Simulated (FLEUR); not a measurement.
# ZrS in FLEUR: convergence with muffin-tin radii scaled

Input of the first run (muffin-tin radii scaled 0.8); the others differ in this setting and in those tied to it:

File inp.xml:

```xml
<?xml version="1.0" encoding="UTF-8" standalone="no"?>
<fleurInput fleurInputVersion="0.39">
   <comment>
      ZrS                                                                                                 
   </comment>
   <calculationSetup>
      <cutoffs Kmax="5.16" Gmax="16.0" GmaxXC="16.0" numbands="0"/>
      <scfLoop itmax="60" minDistance="0.00001" maxIterBroyd="15" imix="Anderson" alpha="0.05" precondParam="0.0" spinf="2.0" sdNocoIR="T"/>
      <coreElectrons ctail="T" frcor="F" kcrel="0" coretail_lmax="0"/>
      <xcFunctional name="PBEs" relativisticCorrections="F"/>
      <magnetism jspins="1"/>
      <soc l_soc="F" theta="0.0" phi="0.0" spav="F"/>
      <expertModes spex="0" secvar="F"/>
      <geometryOptimization l_f="T" forcealpha="1.0" forcemix="BFGS" epsdisp="0.0005" epsforce="0.0002"/>
      <ldaU l_linMix="F" mixParam="0.05" spinf="1.0"/>
   </calculationSetup>
   <cell>
      <bzIntegration valenceElectrons="18.0" mode="hist" fermiSmearingEnergy="0.00183747">
         <kPointListSelection listName="default-1"/>
         <!-- k-points included here -->
         <xi:include xmlns:xi="http://www.w3.org/2001/XInclude" href="kpts.xml"> </xi:include>
      </bzIntegration>
      <!-- symmetry operations included here -->
      <xi:include xmlns:xi="http://www.w3.org/2001/XInclude" href="sym.xml"> </xi:include>
      <bulkLattice scale="1.0">
         <bravaisMatrix>
            <row-1>    0.0000000000000000     4.9605310770749993     4.9605310770749993</row-1>
            <row-2>    4.9605310770749993     0.0000000000000000     4.9605310770749993</row-2>
            <row-3>    4.9605310770749993     4.9605310770749993     0.0000000000000000</row-3>
         </bravaisMatrix>
      </bulkLattice>
   </cell>
   <atomSpecies>
      <species name="Zirconium (Zr)" element="Zr" atomicNumber="40">
         <mtSphere radius="2.024" gridPoints="847" logIncrement="0.015"/>
         <atomicCutoffs lmax="10" lnonsphr="10"/>
         <electronConfig flipSpins="F">
            <coreConfig>(1s1/2) (2s1/2) (2p1/2) (2p3/2) (3s1/2) (3p1/2) (3p3/2) (3d3/2) (3d5/2)</coreConfig>
            <valenceConfig>(4s1/2) (4p1/2) (4p3/2) (5s1/2) (4d3/2) (4d5/2)</valenceConfig>
            <stateOccupation state="(4d3/2)" spinUp="0.400000" spinDown="0.400000"/>
            <stateOccupation state="(4d5/2)" spinUp="0.600000" spinDown="0.600000"/>
         </electronConfig>
         <energyParameters s="5" p="5" d="4" f="4"/>
         <lo type="SCLO" l="0" n="4" eDeriv="0"/>
         <lo type="SCLO" l="1" n="4" eDeriv="0"/>
         <lo type="SCLO" l="1" n="4" eDeriv="1"/>
         <lo type="SCLO" l="2" n="4" eDeriv="2"/>
         <lo type="SCLO" l="3" n="4" eDeriv="2"/>
      </species>
      <species name="Sulfur (S)" element="S" atomicNumber="16">
         <mtSphere radius="1.52" gridPoints="635" logIncrement="0.018"/>
         <atomicCutoffs lmax="8" lnonsphr="8"/>
         <electronConfig flipSpins="F">
            <coreConfig>(1s1/2) (2s1/2) (2p1/2) (2p3/2)</coreConfig>
            <valenceConfig>(3s1/2) (3p1/2) (3p3/2)</valenceConfig>
            <stateOccupation state="(3p1/2)" spinUp="0.666667" spinDown="0.666667"/>
            <stateOccupation state="(3p3/2)" spinUp="1.333333" spinDown="1.333333"/>
         </electronConfig>
         <energyParameters s="3" p="3" d="3" f="4"/>
         <lo type="SCLO" l="0" n="3" eDeriv="2"/>
         <lo type="SCLO" l="1" n="3" eDeriv="2"/>
         <lo type="SCLO" l="2" n="3" eDeriv="2"/>
         <lo type="SCLO" l="3" n="4" eDeriv="2"/>
      </species>
   </atomSpecies>
   <atomGroups>
      <atomGroup species="Zirconium (Zr)">
         <relPos label="                   1">.0058330000 .0148380000 -.0148130000</relPos>
         <force calculate="T" relaxXYZ="TTT"/>
      </atomGroup>
      <atomGroup species="Sulfur (S)">
         <relPos label="                   2">-.4978010000 .4925950000 .4942900000</relPos>
         <force calculate="T" relaxXYZ="TTT"/>
      </atomGroup>
   </atomGroups>
   <output dos="F" band="F" slice="F">
      <checks vchk="F" cdinf="F"/>
      <bandDOS minEnergy="-.5*Htr" maxEnergy="0.5*Htr" sigma="0.015" storeEVData="T"/>
      <vacuumDOS vacdos="F" integ="F" star="F" nstars="0" locx1="0.0" locy1="0.0" locx2="0.0" locy2="0.0" nstm="0" tworkf="0.0"/>
      <unfoldingBand unfoldBand="F" supercellX="1" supercellY="1" supercellZ="1"/>
      <plotting iplot="0" polar="F">
         <plot TwoD="T" vec1="  1.0  0.0  0.0" vec2="  0.0  1.0  0.0" vec3="  0.0  0.0  1.0" zero="  0.0  0.0  0.0" file="plot"/>
      </plotting>
      <chargeDensitySlicing numkpt="0" minEigenval="0.0" maxEigenval="0.0" nnne="0" pallst="F"/>
      <specialOutput eonly="F"/>
      <moessbauerParams electricFieldGradient="T" isomerShift="T" coreHyperfine="T" valenceHyperfine="T"/>
      <magneticCircularDichroism mcd="F" energyLo="-10.0" energyUp="0.0"/>
   </output>
  <!-- We include the file relax.xml here to enable relaxations (see documentation) -->
  <xi:include xmlns:xi="http://www.w3.org/2001/XInclude" href="relax.xml"> <xi:fallback/> </xi:include>
</fleurInput>
```

The input crystal.txt:

```
ZrS
&input cartesian=F /
0.0000000000  2.6250000000  2.6250000000
2.6250000000  0.0000000000  2.6250000000
2.6250000000  2.6250000000  0.0000000000
1.8897261246
1.0 1.0 1.0

2
40 0.0058330000  0.0148380000  -0.0148130000
16 0.5021990000  0.4925950000  0.4942900000

&kpt div1=4 div2=4 div3=4 gamma=T /
```

Potentials or basis: all-electron, FLAPW.

Run with:

```sh
$ inpgen -f crystal.txt -profile fastHighL
$ # inp.xml edited to the form shown
$ fleur_MPI
```

The cell isn't the ideal one: atoms moved at random.

Hardware: 1 thread of Arm Neoverse V2, on a shared host.

The values tried are 0.75, 0.8, 0.85, 0.9, 0.95, 1, loosest first. From which on does the energy stay within 1 meV/atom of the tightest run that finished?

From 0.9 on.

| muffin-tin radii scaled | energy less the tightest run, at zero smearing (meV/atom) | SCF cycles | CPU time (s) | peak memory (GiB) |
| --- | --- | --- | --- | --- |
| 0.75 | not converged | - | - | - |
| 0.8 | 0.70 | 15 | 210 | 0.19 |
| 0.85 | 1.40 | 15 | 210 | 0.19 |
| 0.9 | 0.65 | 15 | 210 | 0.19 |
| 0.95 | 0.18 | 15 | 210 | 0.19 |
| 1 | 0.00 | 15 | 210 | 0.19 |

The tightest run that finished is the yardstick and may itself not be fully converged.

Caveat, for the tightest run too: the k mesh is coarse (spacing up to 0.52 Å⁻¹), so the values aren't converged.
